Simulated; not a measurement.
**NiF2: one geometry, two states**

An SCF can end in more than one state. Here NiF2, a database structure at a slightly changed volume, is run from each state found earlier: which lies lowest, and what else changes?

All numbers below are computed with an electronic-structure code (DFT, PBE, with U_eff = 1.63 eV on Ni d, plane waves, PAW).

### Step 1. The structure

Symmetry: P4_2/mnm, No. 136, tetragonal system. The conventional cell has a = 4.705 Å, b = 4.705 Å, c = 3.119 Å, α = 90.00°, β = 90.00°, γ = 90.00°. Ni (site symmetry mmm) is surrounded by 6 F at 2.01 to 2.04 Å. F (site symmetry m2m) has 3 Ni at 2.01 to 2.04 Å as nearest neighbours.

Symmetry-reduced, conventional setting; the input below types the cell that was run:

```cif
data_structure
_symmetry_space_group_name_H-M 'P4_2/mnm'
_symmetry_Int_Tables_number 136
_cell_length_a 4.7047
_cell_length_b 4.7047
_cell_length_c 3.1195
_cell_angle_alpha 90.000
_cell_angle_beta 90.000
_cell_angle_gamma 90.000
_cell_volume 69.05
loop_
_atom_site_label
_atom_site_type_symbol
_atom_site_symmetry_multiplicity
_atom_site_Wyckoff_symbol
_atom_site_fract_x
_atom_site_fract_y
_atom_site_fract_z
_atom_site_occupancy
Ni1 Ni 2 a 0.00000 0.00000 0.00000 1
F1 F 4 f 0.30200 0.30200 0.00000 1
```

The states: A, Ni1 down, Ni2 up (collinear spin); B, Ni1 up, Ni2 up (collinear spin). Each run reads its own saved solution as saved_state.

### Step 2. Run from state A

The input, input.yaml:

```yaml
crystal:
  lattice:
    - [4.70468795, 0.0, 0.0]
    - [0.0, 4.70468795, 0.0]
    - [0.0, 0.0, 3.11946325]
  atoms:
    - { symbol: Ni, position: [0.0, 0.0, 0.0] }
    - { symbol: Ni, position: [0.5, 0.5, 0.5] }
    - { symbol: F, position: [0.302, 0.302, 0.0] }
    - { symbol: F, position: [0.198, 0.802, 0.5] }
    - { symbol: F, position: [0.698, 0.698, 0.0] }
    - { symbol: F, position: [0.802, 0.198, 0.5] }
  symmetry: { detect: false, time_reversal: true }
kpoints:
  mp_grid: { grid: [5, 5, 8], shift: [0, 0, 0] }
  band_path:
    path:
      - [0.0, 0.0, 0.0]
      - [0.0, 0.5, 0.0]
      - [0.5, 0.5, 0.0]
      - [0.0, 0.0, 0.0]
      - [0.0, 0.0, 0.5]
      - [0.0, 0.5, 0.5]
      - [0.5, 0.5, 0.5]
      - [0.0, 0.0, 0.5]
      - [0.0, 0.5, 0.0]
      - [0.0, 0.5, 0.5]
      - [0.5, 0.5, 0.0]
    npoints: 7
magnetization:
  spin_polarized: true
scf:
  occupations: { method: fermi_dirac, width: 0.0564 }
  lower_state_search: "off"
  max_iter: 200
hamiltonian:
  pseudopotentials: { kind: paw }
  xc: pbe
  hubbard:
    projectors: all-electron-ortho-atomic
    sites: [{ species: Ni, l: d, u_eff: 1.63 }]
basis:
  ecutwfc: 420
  fft_grid_basis: typed
output:
  forces: true
  stress: true
  eigenvalues: true
  bader: true
  populations: true
  elf: true
  write_potential: true
  volumetric_format: npy
  dos:
    e_range: [-12, 8]
    de: 0.05
    projected: { site_lists: { F: [F], Ni: [Ni] } }
  write_density: true
checkpoint:
  read: saved_state
```

The run is started by

```sh
> dft run input.yaml --threads 1 --pin off --max-ram 2560MiB --backend cpu --events-out ev --progress --plain --runs-dir out
```

### Step 4. State B: the run

The input, input.yaml:

```yaml
crystal:
  lattice:
    - [4.70468795, 0.0, 0.0]
    - [0.0, 4.70468795, 0.0]
    - [0.0, 0.0, 3.11946325]
  atoms:
    - { symbol: Ni, position: [0.0, 0.0, 0.0], spin: 2.0 }
    - { symbol: Ni, position: [0.5, 0.5, 0.5], spin: 2.0 }
    - { symbol: F, position: [0.302, 0.302, 0.0], spin: 0.0 }
    - { symbol: F, position: [0.198, 0.802, 0.5], spin: 0.0 }
    - { symbol: F, position: [0.698, 0.698, 0.0], spin: 0.0 }
    - { symbol: F, position: [0.802, 0.198, 0.5], spin: 0.0 }
kpoints:
  mp_grid: { grid: [5, 5, 8], shift: [0, 0, 0] }
magnetization:
  spin_polarized: true
scf:
  occupations: { method: fermi_dirac, width: 0.0564 }
  lower_state_search: "off"
  max_iter: 200
hamiltonian:
  pseudopotentials: { kind: paw }
  xc: pbe
  hubbard:
    projectors: all-electron-ortho-atomic
    sites: [{ species: Ni, l: d, u_eff: 1.63 }]
basis:
  ecutwfc: 420
  fft_grid_basis: typed
output:
  forces: true
  stress: true
  eigenvalues: true
  bader: true
  populations: true
  elf: true
  write_potential: true
  volumetric_format: npy
  dos:
    e_range: [-12, 8]
    de: 0.05
    projected: { site_lists: { F: [F], Ni: [Ni] } }
  write_density: true
checkpoint:
  read: saved_state
```

(Steps that only read results are left out.)

Q: Predict the outcome of this session. Wanted: for each run, free energy; largest site moment; size of the net moment; gap; pressure; largest force.

As calculated:

```
state  free energy (meV/atom)  largest site moment (μB)  size of the net moment (μB/cell)  gap (eV)  pressure (GPa)  largest force (eV/Å)  SCF cycles
    A                     0.0                      1.67                              0.00      2.55             0.5                  0.12          10
    B                    14.1                      1.70                              4.00      1.99             1.0                  0.15          10
```

**Reading.** State A wins by 14.1 meV per atom over B. Gaps that take in a band path and gaps read on the mesh alone aren't sampled alike. Every run converged, so convergence alone does not show that a state is the lowest.

Caveats: gaps of Fe, Co and Ni magnets can come out low on these datasets.

Of two timed runs behind this (inputs of 6 atoms), the shorter took 47 s of wall time and the longer 2.2 min, on one thread of Arm Neoverse V2. The hosts were shared, and the program was a development build.
